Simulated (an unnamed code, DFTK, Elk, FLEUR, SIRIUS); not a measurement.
Programs and potentials compared: the equilibrium volume of 8 crystals

The same calculation (PBE, Γ-centred k mesh with a spacing near 0.25 Å⁻¹, Fermi-Dirac smearing of 0.05 eV, no spin-orbit coupling) was run on each cell with:

- A: unnamed code, unnamed-code PAW (earlier soft set), cutoff 420 eV
- B: SIRIUS, PseudoDojo 0.4.1 PBE standard (scalar relativistic), cutoffs 557 to 1152 eV
- C: DFTK, PseudoDojo 0.4.1 standard (PBE), cutoffs 707 to 1143 eV
- D: FLEUR, all-electron
- E: Elk, APW+lo, large basis, all-electron

Volumes are energy minima over scaled cells at fixed shape and fractions. Among the elements in a form other than the usual one at room conditions: C. Spin polarisation and spin-orbit coupling are off unless named.

| crystal | A (Å³/atom) | B (Å³/atom) | C (Å³/atom) | D (Å³/atom) | E (Å³/atom) |
| --- | --- | --- | --- | --- | --- |
| KBr (Fm-3m) | 37.692 | 37.660 | 37.661 | 37.679 | 37.683 |
| C (P6_3/mmc, 4 atoms) | 5.713 | 5.717 | 5.718 | 5.714 | 5.714 |
| GaAs (F-43m) | 23.710 | 23.740 | 23.742 | 23.702 | 23.709 |
| YN (Fm-3m) | ? | 14.760 | 14.759 | 14.762 | 14.762 |
| Ca (Fm-3m) | 42.163 | 42.152 | 42.144 | 42.164 | 42.167 |
| KI (Fm-3m) | ? | 46.304 | 46.296 | 46.319 | 46.316 |
| Al (Fm-3m) | 16.507 | 16.464 | 16.462 | 16.514 | 16.512 |
| Zr (P6_3/mmc, 2 atoms) | ? | 23.427 | 23.420 | 23.405 | 23.404 |

Task: Estimate what A gave in the places left open.

Result: In the rows shown A lies -0.01 % from the mean of the all-electron results in the median. The runs gave YN 14.763 Å³/atom (+0.01 %); KI 46.320 Å³/atom (+0.01 %); Zr 23.405 Å³/atom (+0.00 %). The figures use the values as printed, and the reference carries errors of its own.

Time and hardware: PBE equation of state in the unnamed code (8 runs), 3.6 to 14 s each on one thread. The times give a sense of scale. The hosts were shared with other jobs. The unnamed code was a development build.
